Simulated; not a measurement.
Here is a calculation.

The input input.yaml:

```yaml
crystal:
  lattice:
    - [-2.9743543464, 2.9743543464, 2.45140301]
    - [2.9743543464, -2.9743543464, 2.45140301]
    - [2.9447587808, 2.9447587808, -2.45140301]
  atoms:
    - { symbol: Ge, position: [0.84510739, 0.34510739, 0.19021478] }
    - { symbol: Ge, position: [0.65489261, 0.84510739, 0.5] }
    - { symbol: Ge, position: [0.34510739, 0.15489261, 0.5] }
    - { symbol: Ge, position: [0.15489261, 0.65489261, 0.80978522] }
    - { symbol: Fe, position: [0.25, 0.25, 0.0], spin: 3.0 }
    - { symbol: Fe, position: [0.75, 0.75, 0.0], spin: 3.0 }
hamiltonian:
  xc: pbe
  pseudopotentials: { kind: paw }
magnetization:
  spin_polarized: true
kpoints:
  mp_grid: { grid: [5, 5, 5] }
scf:
  occupations: { method: fermi_dirac, width: 0.05 }
output:
  forces: true
  stress: true
  eigenvalues: true
  write_density: true
  write_potential: true
  elf: true
  volumetric_format: npy
```

Potentials or basis: built-in PAW.

Launch:

```console
$ dft run input.yaml --threads 2 --pin off --max-ram 5632MiB --backend cpu --events-out ev --progress --plain --runs-dir out
```

**Question.** Estimate the largest force.

**Answer.** 0.230 eV/Å.

**Question.** Predict the absolute moment.

**Answer.** 3.09 μB per cell.

Stress tensor (GPa, compression positive):
```
0.04 0.97 0.00
0.97 0.04 0.00
0.00 0.00 1.91
```

The PBE single point behind this (6 atoms in its input) needed 19 s (wall time) on 2 threads of Intel Xeon at 2.7 GHz, with a peak memory of 0.57 GiB. The host was shared with other jobs. The program was a development build.
